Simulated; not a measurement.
**GeS2: the band gap up the ladder of functionals**

One table from this session's results is given with a row withheld; the runs are named, their logs left out.

The runs shown are made with an electronic-structure code. PAW datasets, plane waves. The values are computed, spin-unpolarised, and not measurements.

### The system as given

The cell was relaxed beforehand with r2SCAN+rVV10.

It is tetragonal, P4_2/nmc (No. 137); conventional cell a = 3.478 Å, c = 10.985 Å, 22.15 Å³ an atom. Ge has 4 S at 2.24 Å; S has 2 Ge at 2.24 Å.

As a file:

```
CELL_PARAMETERS angstrom
3.47798 0.00000 0.00000
0.00000 3.47798 0.00000
0.00000 0.00000 10.98472
ATOMIC_POSITIONS crystal
Ge 0.00000 0.00000 0.50000
Ge 0.50000 0.50000 0.00000
S 0.00000 0.50000 0.87192
S 0.00000 0.50000 0.37192
S 0.50000 0.00000 0.62808
S 0.50000 0.00000 0.12808
```

Set-up of the first run:

The input, input.yaml:

```yaml
crystal:
  lattice:
    - [3.4779755647, 0.0, 0.0]
    - [0.0, 3.4779755647, 0.0]
    - [0.0, 0.0, 10.9847181058]
  atoms:
    - { symbol: Ge, position: [0.0, 0.0, 0.5] }
    - { symbol: Ge, position: [0.5, 0.5, 0.0] }
    - { symbol: S, position: [0.0, 0.5, 0.8719154682] }
    - { symbol: S, position: [0.0, 0.5, 0.3719154682] }
    - { symbol: S, position: [0.5, 0.0, 0.6280845318] }
    - { symbol: S, position: [0.5, 0.0, 0.1280845318] }
kpoints:
  mp_grid: { grid: [8, 8, 2] }
  band_path:
    path:
      - [[0.0, 0.0, 0.0], [-3.001960270151e-51, 0.5, 0.0], [0.5, 0.5, 0.0], [0.0, 0.0, 0.0], [0.0, 0.0, 0.5], [-3.001960270151e-51, 0.5, 0.5], [0.5, 0.5, 0.5], [0.0, 0.0, 0.5]]
      - [[-3.001960270151e-51, 0.5, 0.0], [-3.001960270151e-51, 0.5, 0.5]]
      - [[0.5, 0.5, 0.0], [0.5, 0.5, 0.5]]
    npoints: 10
hamiltonian:
  xc: pbe
scf:
  occupations: { method: fermi_dirac, width: 0.02 }
  n_extra_bands: 5
output:
  forces: true
  stress: true
  eigenvalues: true
```

Command:

```sh
dft run input.yaml --threads 4 --pin off --max-ram 5529MiB --backend cpu --events-out ev --progress --plain --runs-dir out
```

Among the steps run: Band structure with PBE; r2SCAN; HSE06; PBE+SOC at the same geometry; Single point with PBE0; LDA; Single point with DDH-PBE0; Hartree-Fock at the same geometry.

One of the session's tables, all rows but one given; the rest of the session is left out.

| level | gap (eV) |
| --- | --- |
| PBE | 1.13 |
| r2SCAN | 1.53 |
| HSE06 | ? |
| PBE+SOC | 1.13 |
| PBE0 | 2.99 |
| LDA | 0.90 |
| DDH-PBE0 | 2.33 |
| Hartree-Fock | 9.16 |

Q: Estimate the row for HSE06 from the others.

As computed: gap (eV): 2.27. In the column «gap (eV)» it lies between r2SCAN (1.53) and DDH-PBE0 (2.33).

Meshes: PBE 8×8×2, r2SCAN 8×8×2, HSE06 4×4×2, PBE+SOC 8×8×2, PBE0 4×4×2, LDA 8×8×2, DDH-PBE0 4×4×2, Hartree-Fock 4×4×2

The gap runs from 0.90 eV (LDA) to 9.16 eV (Hartree-Fock). PBE reaches 50 % of the HSE06 value, and r2SCAN 67 %. PBE0 lies 0.71 eV above HSE06, which differs from it by screening the long-range exchange.

Limits of these values: Warnings in the runs' records: stress exchange threshold loose, stress scf threshold loose.

Timing: 8 timed runs behind this (inputs of 6 atoms) took 2.9 to 89 s of wall time each (median 36 s), on 4 threads of Arm Neoverse V1. Among them: LDA single point, 2.9 s; PBE band structure, 4.3 s; r2SCAN single point, 6.6 s; PBE0 single point, 47 s; HSE06 single point, 48 s. Each time covers all that its run computed. The hosts were shared, so the times are rough. The program was a development build.
